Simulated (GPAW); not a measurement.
# Pd (Fm-3m) in GPAW: settings compared

Aim: see how the results for Pd move with the level of theory and the settings. Levels: PBEsol+D3(BJ), PBEsol+D4, RPBE+D3(BJ), LDA. Tasks: relaxation of cell and atoms, single point.

All numbers are computed with GPAW 26.7.0; they aren't measurements. Logs are shortened: lines on timing, memory, paths and dates and some standing lists are left out, and cuts for length are marked. The log counts tension as positive stress, the text compression.

## Step 1: The crystal as given

The structure is cubic, space group Fm-3m (No. 225). The conventional cell has a = 3.893 Å, b = 3.893 Å, c = 3.893 Å, α = 90.00°, β = 90.00°, γ = 90.00°. Pd (site symmetry m-3m) has 12 Pd at 2.75 Å as nearest neighbours.

## Step 2: Relaxation of cell and atoms, PBEsol+D3(BJ)

File run.py:

```python
from ase.calculators.mixing import SumCalculator
from ase.filters import FrechetCellFilter
from ase.io import read, write
from ase.optimize import FIRE
from dftd3.ase import DFTD3
from gpaw import GPAW, PW, setup_paths

setup_paths.insert(0, '.')

atoms = read('POSCAR')

calc = GPAW(mode=PW(600),
            xc='PBEsol',
            kpts={'size': (12, 12, 12), 'gamma': True},
            occupations={'name': 'fermi-dirac', 'width': 0.05},
            nbands=17,
            convergence={'density': 1e-05, 'forces': 0.0001},
            maxiter=150,
            txt='gpaw.txt')
atoms.calc = SumCalculator([calc, DFTD3(method='pbesol', damping='d3bj')])
opt = FIRE(FrechetCellFilter(atoms), trajectory='relax.traj', logfile='-')
done = opt.run(fmax=0.02, steps=40)
calc.write('gs.gpw')
write('result.traj', atoms)
print('Converged:', done)
print('Cell:', atoms.cell.cellpar().round(4))
print('Volume:', round(atoms.get_volume(), 4))
print(atoms.get_scaled_positions().round(5))
```

File POSCAR:

```
Pd
1.0
    0.0000000000      1.9465000000      1.9465000000
    1.9465000000      0.0000000000      1.9465000000
    1.9465000000      1.9465000000      0.0000000000
Pd
1
Direct
    0.0000000000      0.0000000000      0.0000000000
```

Potentials or basis: PAW data sets generated in the run's folder for this functional, pw.

Launch:

```console
gpaw-setup -f PBEsol Pd
OMP_NUM_THREADS=1 python run.py
```

gpaw.txt:

```text
__  _  _
 | _ |_)|_||  |
 |__||  | ||/\| - 26.7.0

Input parameters:
  mode=PW(ecut=600.0),
  convergence={'density': 1e-05, 'forces': 0.0001},
  kpts=MonkhorstPack(size=(12, 12, 12), gamma=True),
  maxiter=150,
  nbands=17,
  occupations=Occupations(name='fermi-dirac', width=0.05),
  xc=XC(name='PBEsol')

Diagonalizing LCAO Hamiltonian
Converting LCAO to pw mode

       Pd

Atoms  # Å, Bohr magnetons
|   | symbol |        x |        y |        z |    initial magnetic moments |
|---|--------|----------|----------|----------|-----------------------------|
| 0 |     Pd | 0.000000 | 0.000000 | 0.000000 | ( 0.0000,  0.0000,  0.0000) |

Unit cell  # Å
| periodic |        x |        y |        z |  lengths |    angles |
|----------|----------|----------|----------|----------|-----------|
|      yes | 0.000000 | 1.946500 | 1.946500 | 2.752767 | 60.000000 |
|      yes | 1.946500 | 0.000000 | 1.946500 | 2.752767 | 60.000000 |
|      yes | 1.946500 | 1.946500 | 0.000000 | 2.752767 | 60.000000 |

Number of symmetries: 48
Symmetry operations  # r_c * U_cc + t_c -> r_c
|    | kind |            matrix            |
|----|------|------------------------------|
|  0 |  σ   |  1, 0, 0,  1, 0,-1,  1,-1, 0 |
|  1 |  C2  |  1, 0, 0,  1,-1, 0,  1, 0,-1 |
|  2 |  E   |  1, 0, 0,  0, 1, 0,  0, 0, 1 |
|  3 |  σ   |  1, 0, 0,  0, 0, 1,  0, 1, 0 |
|  4 |  C4  |  1, 0,-1,  1, 0, 0,  1,-1, 0 |
|  5 |  S6  |  1, 0,-1,  1,-1, 0,  1, 0, 0 |
|  6 |  σ   |  1, 0,-1,  0, 1,-1,  0, 0,-1 |
|  7 |  C3  |  1, 0,-1,  0, 0,-1,  0, 1,-1 |
|  8 |  S6  |  1,-1, 0,  1, 0, 0,  1, 0,-1 |
[... 205 lines left out ...]
Stress tensor  # eV/Ang^3
|         x |         y |         z |
|-----------|-----------|-----------|
|  0.015594 | -0.000000 | -0.000000 |
| -0.000000 |  0.015594 |  0.000000 |
| -0.000000 |  0.000000 |  0.015594 |

Forces  # eV/Ang
|        x |       y |        z |
|----------|---------|----------|
| -0.00000 | 0.00000 | -0.00000 |  # Pd   0

Interpolating wave functions to new cell

       Pd

Atoms  # Å, Bohr magnetons
|   | symbol |         x |        y |         z |    initial magnetic moments |
|---|--------|-----------|----------|-----------|-----------------------------|
| 0 |     Pd | -0.000000 | 0.000000 | -0.000000 | ( 0.0000,  0.0000,  0.0000) |

Unit cell  # Å
| periodic |         x |        y |        z |  lengths |    angles |
|----------|-----------|----------|----------|----------|-----------|
|      yes | -0.000000 | 1.929837 | 1.929837 | 2.729202 | 60.000000 |
|      yes |  1.929837 | 0.000000 | 1.929837 | 2.729202 | 60.000000 |
|      yes |  1.929837 | 1.929837 | 0.000000 | 2.729202 | 60.000000 |

Number of symmetries: 48
Symmetry operations  # r_c * U_cc + t_c -> r_c
|    | kind |            matrix            |
|----|------|------------------------------|
|  0 |  σ   |  1, 0, 0,  1, 0,-1,  1,-1, 0 |
|  1 |  C2  |  1, 0, 0,  1,-1, 0,  1, 0,-1 |
|  2 |  E   |  1, 0, 0,  0, 1, 0,  0, 0, 1 |
|  3 |  σ   |  1, 0, 0,  0, 0, 1,  0, 1, 0 |
|  4 |  C4  |  1, 0,-1,  1, 0, 0,  1,-1, 0 |
|  5 |  S6  |  1, 0,-1,  1,-1, 0,  1, 0, 0 |
|  6 |  σ   |  1, 0,-1,  0, 1,-1,  0, 0,-1 |
|  7 |  C3  |  1, 0,-1,  0, 0,-1,  0, 1,-1 |
|  8 |  S6  |  1,-1, 0,  1, 0, 0,  1, 0,-1 |
[... 204 lines left out ...]
Stress tensor  # eV/Ang^3
|         x |         y |         z |
|-----------|-----------|-----------|
| -0.017373 |  0.000000 |  0.000000 |
|  0.000000 | -0.017373 | -0.000000 |
|  0.000000 | -0.000000 | -0.017373 |

Forces  # eV/Ang
|        x |        y |        z |
|----------|----------|----------|
| -0.00000 | -0.00000 | -0.00000 |  # Pd   0

Interpolating wave functions to new cell

       Pd

Atoms  # Å, Bohr magnetons
|   | symbol |         x |         y |         z |    initial magnetic moments |
|---|--------|-----------|-----------|-----------|-----------------------------|
| 0 |     Pd | -0.000000 | -0.000000 | -0.000000 | ( 0.0000,  0.0000,  0.0000) |

Unit cell  # Å
| periodic |         x |        y |        z |  lengths |    angles |
|----------|-----------|----------|----------|----------|-----------|
|      yes | -0.000000 | 1.905758 | 1.905758 | 2.695149 | 60.000000 |
|      yes |  1.905758 | 0.000000 | 1.905758 | 2.695149 | 60.000000 |
|      yes |  1.905758 | 1.905758 | 0.000000 | 2.695149 | 60.000000 |

Number of symmetries: 48
Symmetry operations  # r_c * U_cc + t_c -> r_c
|    | kind |            matrix            |
|----|------|------------------------------|
|  0 |  σ   |  1, 0, 0,  1, 0,-1,  1,-1, 0 |
|  1 |  C2  |  1, 0, 0,  1,-1, 0,  1, 0,-1 |
|  2 |  E   |  1, 0, 0,  0, 1, 0,  0, 0, 1 |
|  3 |  σ   |  1, 0, 0,  0, 0, 1,  0, 1, 0 |
|  4 |  C4  |  1, 0,-1,  1, 0, 0,  1,-1, 0 |
|  5 |  S6  |  1, 0,-1,  1,-1, 0,  1, 0, 0 |
|  6 |  σ   |  1, 0,-1,  0, 1,-1,  0, 0,-1 |
|  7 |  C3  |  1, 0,-1,  0, 0,-1,  0, 1,-1 |
|  8 |  S6  |  1,-1, 0,  1, 0, 0,  1, 0,-1 |
[... 883 lines left out ...]
SCF iterations
|iter     | |      energy | eigst |  dens |force |
|---------|-|-------------|-------|-------|------|
|iter:   1| |   -4.587902 | -2.38 |       |      |
|iter:   2| |   -4.587496 | -5.26 | -2.39 |      |
|iter:   3| |   -4.586408c| -4.40 | -2.45 |      |
|iter:   4| |   -4.586439c| -6.34 | -3.28 |      |
|iter:   5| |   -4.586461c| -6.68 | -3.54 |      |
|iter:   6| |   -4.586461c| -8.04c| -4.58 |      |
|iter:   7| |   -4.586461c| -8.77c| -4.84 |      |
|iter:   8| |   -4.586461c|-10.10c| -6.38c|      |
|iter:   9| |   -4.586461c|-10.72c| -6.95c|-25.45c|

Converged in 9 steps
Energy contributions relative to reference atoms: (reference = -137160.600186)

Energy contributions:
  Kinetic:          -1.855612
  Coulomb:          -2.390478
  Zero:             -0.147703
  External:          0.000000
  Xc:               -0.183589
  Entropy:          -0.018157
  Spinorbit:         0.000000
  ----------------------------
  Free energy:      -4.595539
  Extrapolated:     -4.586461
[... 28 lines left out ...]
Stress tensor  # eV/Ang^3
|         x |         y |         z |
|-----------|-----------|-----------|
| -0.051588 | -0.000000 | -0.000000 |
| -0.000000 | -0.051588 | -0.000000 |
| -0.000000 | -0.000000 | -0.051588 |

Forces  # eV/Ang
|        x |       y |       z |
|----------|---------|---------|
| -0.00000 | 0.00000 | 0.00000 |  # Pd   0

Interpolating wave functions to new cell

       Pd
[... 175 lines left out ...]
SCF iterations
|iter     | |      energy | eigst |  dens |force |
|---------|-|-------------|-------|-------|------|
|iter:   1| |   -4.592634 | -2.32 |       |      |
|iter:   2| |   -4.592152 | -5.19 | -2.35 |      |
|iter:   3| |   -4.590882c| -4.34 | -2.41 |      |
|iter:   4| |   -4.590918c| -6.27 | -3.25 |      |
|iter:   5| |   -4.590944c| -6.60 | -3.51 |      |
|iter:   6| |   -4.590944c| -8.89c| -4.53 |      |
|iter:   7| |   -4.590944c| -9.07c| -4.80 |      |
|iter:   8| |   -4.590944c|-10.09c| -6.32c|      |
|iter:   9| |   -4.590944c|-10.68c| -6.93c|-26.06c|

Converged in 9 steps
Energy contributions relative to reference atoms: (reference = -137160.600186)

Energy contributions:
  Kinetic:          -2.400887
  Coulomb:          -1.944331
  Zero:             -0.147616
  External:          0.000000
  Xc:               -0.088940
  Entropy:          -0.018341
  Spinorbit:         0.000000
  ----------------------------
  Free energy:      -4.600114
  Extrapolated:     -4.590944
[... 28 lines left out ...]
Stress tensor  # eV/Ang^3
|         x |         y |         z |
|-----------|-----------|-----------|
| -0.040846 | -0.000000 | -0.000000 |
| -0.000000 | -0.040846 | -0.000000 |
| -0.000000 | -0.000000 | -0.040846 |

Forces  # eV/Ang
|        x |       y |        z |
|----------|---------|----------|
| -0.00000 | 0.00000 | -0.00000 |  # Pd   0

Interpolating wave functions to new cell

       Pd
[... 227 lines left out ...]
Stress tensor  # eV/Ang^3
|         x |         y |         z |
|-----------|-----------|-----------|
| -0.041064 | -0.000000 | -0.000000 |
| -0.000000 | -0.041064 | -0.000000 |
| -0.000000 | -0.000000 | -0.041064 |

Forces  # eV/Ang
|        x |       y |       z |
|----------|---------|---------|
| -0.00000 | 0.00000 | 0.00000 |  # Pd   0

Interpolating wave functions to new cell

       Pd
[... 730 lines left out ...]
Atoms  # Å, Bohr magnetons
|   | symbol |         x |         y |         z |    initial magnetic moments |
|---|--------|-----------|-----------|-----------|-----------------------------|
| 0 |     Pd | -0.000000 | -0.000000 | -0.000000 | ( 0.0000,  0.0000,  0.0000) |

Unit cell  # Å
| periodic |         x |         y |         z |  lengths |    angles |
|----------|-----------|-----------|-----------|----------|-----------|
|      yes | -0.000000 |  1.918074 |  1.918074 | 2.712566 | 60.000000 |
|      yes |  1.918074 | -0.000000 |  1.918074 | 2.712566 | 60.000000 |
|      yes |  1.918074 |  1.918074 | -0.000000 | 2.712566 | 60.000000 |

Number of symmetries: 48
Symmetry operations  # r_c * U_cc + t_c -> r_c
|    | kind |            matrix            |
|----|------|------------------------------|
|  0 |  σ   |  1, 0, 0,  1, 0,-1,  1,-1, 0 |
|  1 |  C2  |  1, 0, 0,  1,-1, 0,  1, 0,-1 |
|  2 |  E   |  1, 0, 0,  0, 1, 0,  0, 0, 1 |
|  3 |  σ   |  1, 0, 0,  0, 0, 1,  0, 1, 0 |
|  4 |  C4  |  1, 0,-1,  1, 0, 0,  1,-1, 0 |
|  5 |  S6  |  1, 0,-1,  1,-1, 0,  1, 0, 0 |
|  6 |  σ   |  1, 0,-1,  0, 1,-1,  0, 0,-1 |
|  7 |  C3  |  1, 0,-1,  0, 0,-1,  0, 1,-1 |
|  8 |  S6  |  1,-1, 0,  1, 0, 0,  1, 0,-1 |
[... 688 lines left out ...]
Stress tensor  # eV/Ang^3
|         x |         y |         z |
|-----------|-----------|-----------|
| -0.046081 |  0.000000 | -0.000000 |
|  0.000000 | -0.046081 | -0.000000 |
| -0.000000 | -0.000000 | -0.046081 |

Forces  # eV/Ang
|       x |        y |        z |
|---------|----------|----------|
| 0.00000 | -0.00000 | -0.00000 |  # Pd   0

# Writing to gs.gpw (mode='')
```

Wall time 1.9 min (1 thread of Arm Neoverse V1, shared host); peak memory 0.22 GiB.

Results:

* Free energy: -5.2486 eV
* Relaxed volume: 14.09 Å³/atom
* Relaxed cell: a = 2.711 Å, b = 2.711 Å, c = 2.711 Å, α = 60.00°, β = 60.00°, γ = 60.00°
* Space group after relaxing (to 0.05 Å): Fm-3m (No. 225)
* Energy gained by relaxing: 21.0 meV/atom
* Ionic steps: 14
* Pressure after relaxing: -0.1 GPa
* Band gap on the k mesh: none (metal or under the smearing width)
* Dispersion energy per atom: -0.651 eV

Step by step:
| step | energy change (eV) | largest force (eV/Å) | pressure (GPa) | volume (Å³) |
| --- | --- | --- | --- | --- |
| 1 | 0.0000 | 0.0000 | -9.34 | 14.75 |
| 2 | -0.0167 | 0.0000 | -4.41 | 14.37 |
| 3 | -0.0180 | 0.0000 | 4.23 | 13.84 |
| 4 | -0.0189 | 0.0000 | 3.54 | 13.88 |
| 5 | -0.0201 | 0.0000 | 2.29 | 13.95 |
| 6 | -0.0209 | 0.0000 | 0.73 | 14.04 |
| 7 | -0.0208 | 0.0000 | -0.89 | 14.14 |
| 8 | -0.0208 | 0.0000 | -0.85 | 14.14 |
| 9 | -0.0208 | 0.0000 | -0.79 | 14.14 |
| 10 | -0.0208 | 0.0000 | -0.69 | 14.13 |
| 11 | -0.0209 | 0.0000 | -0.57 | 14.12 |
| 12 | -0.0209 | 0.0000 | -0.43 | 14.11 |
| 13 | -0.0209 | 0.0000 | -0.27 | 14.10 |
| 14 | -0.0210 | 0.0000 | -0.10 | 14.09 |

Final structure:
```
Pd
1.0
     0.00000    1.91715    1.91715
     1.91715    0.00000    1.91715
     1.91715    1.91715    0.00000
Pd
1
Direct
  0.00000 0.00000 0.00000
```

Caveat: the real-space grid changes only in steps as the cell moves; pairwise dispersion overbinds metals, which lowers pressure and volume.

## Step 3: Relaxation of cell and atoms, PBEsol+D4

Edit run.py of step 2 so:

```diff
@@ -3,4 +3,4 @@
 from ase.io import read, write
-from ase.optimize import FIRE
-from dftd3.ase import DFTD3
+from ase.optimize import BFGS
+from dftd4.ase import DFTD4
 from gpaw import GPAW, PW, setup_paths
@@ -19,5 +19,5 @@
             txt='gpaw.txt')
-atoms.calc = SumCalculator([calc, DFTD3(method='pbesol', damping='d3bj')])
-opt = FIRE(FrechetCellFilter(atoms), trajectory='relax.traj', logfile='-')
-done = opt.run(fmax=0.02, steps=40)
+atoms.calc = SumCalculator([calc, DFTD4(method='pbesol')])
+opt = BFGS(FrechetCellFilter(atoms), trajectory='relax.traj', logfile='-')
+done = opt.run(fmax=0.05, steps=40)
 calc.write('gs.gpw')
```

POSCAR is that of step 2.

Potentials or basis: PAW data sets generated in the run's folder for this functional, pw.

Launch:

```console
gpaw-setup -f PBEsol Pd
OMP_NUM_THREADS=1 python run.py
```

Wall time 35 s (1 thread of Arm Neoverse V1, shared host); peak memory 0.17 GiB.

Results (log left out):

```yaml
Free_energy: -4.9002 eV
Relaxed_volume: 14.36 Å³/atom
Relaxed_cell: a = 2.728 Å, b = 2.728 Å, c = 2.728 Å, α = 60.00°, β = 60.00°, γ = 60.00°
Space_group_after_relaxing_to_0.05_Å: Fm-3m (No. 225)
Energy_gained_by_relaxing: 7.1 meV/atom
Ionic_steps: 3
Pressure_after_relaxing: 0.1 GPa
Band_gap_on_the_k_mesh: none (metal or under the smearing width)
Dispersion_energy_per_atom: -0.294 eV
```

The path:
| step | energy change (eV) | largest force (eV/Å) | pressure (GPa) | volume (Å³) |
| --- | --- | --- | --- | --- |
| 1 | 0.0000 | 0.0000 | -5.38 | 14.75 |
| 2 | -0.0067 | 0.0000 | -1.20 | 14.44 |
| 3 | -0.0071 | 0.0000 | 0.06 | 14.35 |

Final structure:
```
Pd
1.0
     0.00000    1.92897    1.92897
     1.92897    0.00000    1.92897
     1.92897    1.92897    0.00000
Pd
1
Direct
  0.00000 0.00000 0.00000
```

Levels at points of the mesh, in eV from the Fermi level:
```tsv
k point	band 4	band 5	band 6	band 7	band 8	band 9	band 10	band 11	band 12	band 13
(0.00, 0.00, 0.00)	-7.41	-2.96	-2.96	-2.96	-1.26	-1.26	17.46	22.64	22.64	22.64
(0.50, 0.50, 0.00)	-5.64	-5.33	-0.02	0.33	0.33	3.27	11.02	13.59	13.59	21.88
(0.50, 0.50, 0.50)	-5.53	-3.01	-3.01	0.00	0.00	0.87	7.52	16.77	22.23	22.23
```

Caveat: the real-space grid changes only in steps as the cell moves; pairwise dispersion overbinds metals, which lowers pressure and volume.

## Step 4: Relaxation of cell and atoms, RPBE+D3(BJ)

File run.py:

```python
from ase.calculators.mixing import SumCalculator
from ase.filters import FrechetCellFilter
from ase.io import read, write
from ase.optimize import LBFGS
from dftd3.ase import DFTD3
from gpaw import GPAW, PW

atoms = read('POSCAR')

calc = GPAW(mode=PW(600),
            xc='RPBE',
            kpts={'size': (12, 12, 12), 'gamma': True},
            occupations={'name': 'fermi-dirac', 'width': 0.05},
            nbands=17,
            convergence={'density': 1e-05, 'forces': 0.0001},
            maxiter=150,
            txt='gpaw.txt')
atoms.calc = SumCalculator([calc, DFTD3(method='rpbe', damping='d3bj')])
opt = LBFGS(FrechetCellFilter(atoms), trajectory='relax.traj', logfile='-')
done = opt.run(fmax=0.02, steps=100)
calc.write('gs.gpw')
write('result.traj', atoms)
print('Converged:', done)
print('Cell:', atoms.cell.cellpar().round(4))
print('Volume:', round(atoms.get_volume(), 4))
print(atoms.get_scaled_positions().round(5))
```

POSCAR is that of step 3.

Potentials or basis: the program's PAW data sets (release 1.2.1) made for this functional, pw.

Launch:

```console
OMP_NUM_THREADS=1 python run.py
```

It took 37 s on 1 thread of Arm Neoverse V1, shared host; peak memory 0.18 GiB.

It converged, with:

| Quantity | Value |
| --- | --- |
| Free energy | -6.9025 eV |
| Relaxed volume | 12.96 Å³/atom |
| Relaxed cell | a = 2.637 Å, b = 2.637 Å, c = 2.637 Å, α = 60.00°, β = 60.00°, γ = 60.00° |
| Space group after relaxing (to 0.05 Å) | Fm-3m (No. 225) |
| Energy gained by relaxing | 191.6 meV/atom |
| Ionic steps | 4 |
| Pressure after relaxing | 0.0 GPa |
| Band gap on the k mesh | none (metal or under the smearing width) |
| Dispersion energy per atom | -3.988 eV |

Step by step:
| step | energy change (eV) | largest force (eV/Å) | pressure (GPa) | volume (Å³) |
| --- | --- | --- | --- | --- |
| 1 | 0.0000 | 0.0000 | -29.80 | 14.75 |
| 2 | -0.1897 | 0.0000 | -3.64 | 13.11 |
| 3 | -0.1915 | 0.0000 | 0.87 | 12.93 |
| 4 | -0.1916 | 0.0000 | -0.01 | 12.96 |

Final structure:
```
Pd
1.0
     0.00000    1.86448    1.86448
     1.86448    0.00000    1.86448
     1.86448    1.86448    0.00000
Pd
1
Direct
  0.00000 0.00000 0.00000
```

Levels at points of the mesh, in eV from the Fermi level:
| k point | band 5 | band 6 | band 7 | band 8 | band 9 | band 10 | band 11 | band 12 |
| --- | --- | --- | --- | --- | --- | --- | --- | --- |
| (0.00, 0.00, 0.00) | -3.46 | -3.46 | -3.46 | -1.49 | -1.49 | 17.63 | 23.47 | 23.47 |
| (0.50, 0.50, 0.00) | -6.21 | -0.04 | 0.40 | 0.40 | 3.45 | 12.27 | 14.45 | 14.45 |
| (0.50, 0.50, 0.50) | -3.53 | -3.53 | 0.00 | 0.00 | 0.79 | 8.53 | 16.96 | 23.65 |

Caveat: the real-space grid changes only in steps as the cell moves; the volume moved by -12 % from the deposited cell, more than functionals usually miss; pairwise dispersion overbinds metals, which lowers pressure and volume.

## Step 5: Single point, LDA

File run.py:

```python
from ase.dft.bandgap import bandgap
from ase.io import read, write
from ase.units import GPa
from gpaw import GPAW, PW

atoms = read('Pd.xyz')

calc = GPAW(mode=PW(400),
            xc='LDA',
            kpts={'size': (9, 9, 9), 'gamma': True},
            occupations={'name': 'fermi-dirac', 'width': 0.05},
            nbands=17,
            convergence={'density': 1e-05, 'energy': 1e-05},
            maxiter=80,
            txt='gpaw.txt')
atoms.calc = calc
energy = atoms.get_potential_energy()
forces = atoms.get_forces()
stress = atoms.get_stress()
calc.write('gs.gpw')
write('result.traj', atoms)
print(f'Energy: {energy:.6f} eV')
print('Forces (eV/A):')
print(forces.round(4))
print('Stress (GPa):', (stress / GPa).round(3))
print('Fermi level:', round(calc.get_fermi_level(), 4), 'eV')
print(f'Gap: {bandgap(calc)[0]:.4f} eV, direct: {bandgap(calc, direct=True)[0]:.4f} eV')
```

File Pd.xyz:

```xyz
1
Lattice="0.0000000000 1.9465000000 1.9465000000 1.9465000000 0.0000000000 1.9465000000 1.9465000000 1.9465000000 0.0000000000" Properties=species:S:1:pos:R:3 pbc="T T T"
Pd     0.0000000000      0.0000000000      0.0000000000
```

Launch:

```console
OMP_NUM_THREADS=1 python run.py
```

Wall time 5 s (1 thread of Arm Neoverse V1, shared host); peak memory 0.12 GiB.

These settings aren't checked as converged: the numbers below hold their error.

Results:

| Item | Value |
| --- | --- |
| Free energy | -5.1812 eV |
| Pressure | -11.5 GPa |
| Band gap on the k mesh | none (metal or under the smearing width) |

Caveat: the cutoff is short for stress and forces, so pressures can be off by a GPa or more.

## Step 6: Overview

| level | potentials or basis | optimizer | fmax | max steps | gap on the mesh (eV) | pressure (GPa) | relaxed volume (Å³/atom) |
| --- | --- | --- | --- | --- | --- | --- | --- |
| PBEsol+D3(BJ) | PAW data sets generated in the run's folder for this functional, pw | FIRE | 0.02 eV/Å | 40 | none | -0.1 | 14.09 |
| PBEsol+D4 | PAW data sets generated in the run's folder for this functional, pw | BFGS | 0.05 eV/Å | 40 | none | 0.1 | 14.36 |
| RPBE+D3(BJ) | the program's PAW data sets (release 1.2.1) made for this functional, pw | LBFGS | 0.02 eV/Å | 100 | none | 0.0 | 12.96 |

Alike in all rows: task relaxation of cell and atoms; no spin polarisation; cell relaxed; k mesh 12 × 12 × 12; cutoff (eV) 600; smearing fermi-dirac 0.05 eV.

Caveats: the real-space grid changes only in steps as the cell moves; pairwise dispersion overbinds metals, which lowers pressure and volume; the volume moved by -12 % from the deposited cell, more than functionals usually miss (some runs).

Absolute energies hang on the potentials; compare differences alone.
